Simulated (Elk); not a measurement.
Runs of Elk 11.2.3 (patched build) on KI. It takes space group Fm-3m (No. 225, cubic). The conventional cell has a = 7.066 Å, b = 7.066 Å, c = 7.066 Å, α = 90.00°, β = 90.00°, γ = 90.00°. Around I (site symmetry m-3m) lie 6 K at 3.53 Å. K (site symmetry m-3m) is surrounded by 6 I at 3.53 Å. 

| task | level | potentials or basis | tasks | muffin-tin radii | gmaxvr | lmaxapw | nxlo | rgkmax | gap on the mesh (eV) | V0 of scaled cells (Å³/atom) | B0 (GPa) |
| --- | --- | --- | --- | --- | --- | --- | --- | --- | --- | --- | --- |
| single point | PBE | APW+lo converged | [0, 33, 43, 53] | I 2.6, K 2.4 bohr | 20 | 10 | 2 | 10 | 3.97 | - | - |
| equation of state | PBEsol | APW+lo converged | - | K 2.4, I 2.6 bohr | 20 | 10 | 2 | 10 | - | 43.01 | (a) |
| equation of state | PBE | APW+lo converged | - | I 2.6, K 2.4 bohr | 20 | 10 | 2 | 10 | - | 46.32 | (b) |
| single point | PBE | APW+lo | [0] | I 2.6, K 2.4 bohr | 14 | 9 | - | 8 | 3.98 | - | - |

Alike in all rows: no spin polarisation; cell as given; k mesh 7 × 7 × 7; smearing fermi-dirac 0.05 eV.

Q: Estimate the missing entries.

A: (a) 12; (b) 11.

Caveats: spin-orbit coupling is left out, which moves the levels of the heavy elements (some runs); an odd mesh through Γ misses points on the zone boundary, where band edges often lie (some runs).

A k mesh can miss the band edges, and the runs leave out spin-orbit coupling on I.

Not every run made on this cell is shown here.

Wall time of the runs with 2 atoms in the input: PBE single point (3 runs), 7.8 s to 3 min each on 4 threads of AMD EPYC 9R45 (Zen 5); PBEsol equation of state, 6.5 min on 2 threads of Arm Neoverse V2. Launch command of the longest: `OMP_NUM_THREADS=2 elk`. The times give a sense of scale, and aren't a controlled comparison. The hosts were shared, so the times are rough.
